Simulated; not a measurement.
# Calculated gradients around a point defect for SiO2 with phosphorus replacing O

Defect: phosphorus replacing O, cell charge -1, 54 atoms; a supercell of SiO2 (quartz type, P3_221) built from a refined structure from the COD, with the ions relaxed around the defect (PBE).

```xyz
54
Lattice="7.3745 4.2577 0.0000 -7.3745 4.2577 0.0000 0.0000 0.0000 10.8168" Properties=species:S:1:pos:R:3 pbc="T T T"
Si   -4.9857    4.1335    3.5944
Si   -5.1028    4.2900    8.9887
Si   -0.1481    4.2473    3.5854
Si   -0.1835    4.3068    9.0659
Si    4.6569    4.2250    3.6417
Si    4.9068    4.2811    8.9559
Si   -1.2268    1.9761    1.8626
Si   -1.0576    2.0819    7.3067
Si   -3.6474    6.2025    1.8550
Si   -3.5637    6.2486    7.1456
Si    1.3972    6.0641    1.7313
Si    1.2904    6.2692    7.2078
Si    1.2466    2.2600    0.0103
Si    1.3032    2.3995    5.4439
Si   -1.1288    6.6034    0.0808
Si   -1.1524    6.4901    5.3565
Si   -3.6037    2.2383   -0.1002
Si   -3.5566    2.2816    5.4678
P     0.6594    0.9718    4.0346
O     1.3292    1.1867    9.6116
O    -1.0659    5.5060    4.0701
O    -1.0791    5.4927    9.7112
O     3.7767    5.4002    4.3119
O     3.9676    5.5087    9.4376
O    -3.9784    4.7291    2.4189
O    -4.1515    4.8925    7.8199
O     0.7703    4.6777    2.3026
O     0.7594    4.8933    7.8805
O     5.5018    4.8325    2.3882
O     5.9481    4.8449    7.8436
O     2.7082    2.4281    0.6804
O     2.8575    2.5872    5.9777
O     0.3307    6.8248    0.7508
O     0.3069    6.7392    6.0121
O    -2.2384    2.5482    0.6980
O    -2.0651    2.4553    6.0892
O     0.1589    1.7122    1.0638
O     0.4883    2.1536    6.8734
O    -2.1564    6.1084    1.2194
O    -2.1088    5.8652    6.5241
O     2.7147    5.7180    0.8557
O     2.7970    6.0604    6.6479
O    -1.1948    3.1334    3.0144
O    -1.2258    3.1852    8.5101
O     3.6935    3.0695    3.0332
O     3.9841    3.1088    8.3253
O     1.8072    6.9808    2.9737
O     1.2980    7.4103    8.3690
O     0.7686    3.8793    4.8834
O     0.7948    3.6932   10.2097
O     5.5651    3.6145    4.8384
O     5.7457    3.7415   10.2388
O    -3.9774    3.7052    4.8350
O    -4.1852    3.6576   10.1744
```

Sites (sets of like atoms) are named by element and the number of their first atom in this list.

The defect sits at fractional position (0.1588, 0.0694, 0.3730).

All values are calculated (DFT, PBE, plane waves and PAW, scalar-relativistic, 420 eV cutoff, Γ-centred 3×3×2 k-points, Fermi–Dirac smearing 0.01 eV, cell charge -1), not measured.

Conventions: |V_zz| ≥ |V_yy| ≥ |V_xx|, η = (V_xx − V_yy)/V_zz, C_Q = eQV_zz/h.

Moments used: Q(17O) = -25.58 mb. A dash for C_Q marks nuclei without such a moment.

The last gradient column comes from a run on the pure host: its own cell of 9 atoms at the same lattice, PBE, 6×6×5 k-points, ions relaxed with PBE. Small differences can come from the two k-meshes.

Question: List the sites by distance from the defect with their parameters.

Answer: The run is not spin-polarised.

| site | atoms alike | distance (Å) | V_zz (10²¹ V/m²) | η | C_Q (MHz) | V_zz (η) in the pure host |
| --- | --- | --- | --- | --- | --- | --- |
| P | 1 | 0.00 | -7.65 | 0.43 | – | O 9.35 (0.25) |
| Si1 | 1 | 2.09 | -4.23 | 0.37 | – | 0.67 (0.59) |
| Si14 | 1 | 2.11 | -4.19 | 0.24 | – | 0.67 (0.59) |
| O47 | 1 | 2.95 | 9.35 | 0.21 | -5.78 | 9.35 (0.25) |
| O43 | 1 | 3.03 | 9.74 | 0.35 | -6.02 | 9.35 (0.25) |
| O49 | 1 | 3.03 | 8.58 | 0.34 | -5.31 | 9.35 (0.25) |
| O29 | 1 | 3.05 | 9.62 | 0.32 | -5.95 | 9.35 (0.25) |
| Si7 | 1 | 3.05 | 1.60 | 0.25 | – | 0.67 (0.59) |
| O51 | 1 | 3.06 | 9.55 | 0.23 | -5.91 | 9.35 (0.25) |
| Si4 | 1 | 6.09 | -0.62 | 0.51 | – | 0.67 (0.59) |
| O24 | 1 | 6.77 | 9.17 | 0.32 | -5.67 | 9.35 (0.25) |

The nearest sites are listed, then the nearest (where missing) and the farthest of each element: 11 of 54 sites, with |V_zz| up to 10.06 on the others.

Against the pure host, among the host's own atoms, the gradient tensor moves most on Si1 at 2.09 Å, by 4.50 along its most changed direction (V_zz from 0.67 to -4.23); on O24, the farthest listed (6.77 Å), it moves by 1.02. On Si14 and Si4 the largest value lies along another axis than in the host, so the two V_zz can't be compared directly.

The impurity has 2 Si at 2.09–2.11 Å, angle 104°. It stands 0.8 Å off the host's site.

The defect repeats with the cell of 54 atoms, so it feels its images. Si4 and O24 lie about as near to a second image as to the first, so V_zz and η there (zeros too) aren't those beside a lone defect. A uniform background compensates the cell's charge.

Cost: of two timed runs behind this (inputs of 9 to 54 atoms), the shorter needed 52 s of wall time and the longer 14 min, on one thread of Arm Neoverse V2 or Intel Xeon Platinum 8259CL (Skylake/Cascade Lake). Launch command: `dft run input.yaml --threads 1 --pin off --max-ram 3072MiB --backend cpu --events-out ev --progress --plain --runs-dir out`. The machines were shared with other jobs. The program was a development build.
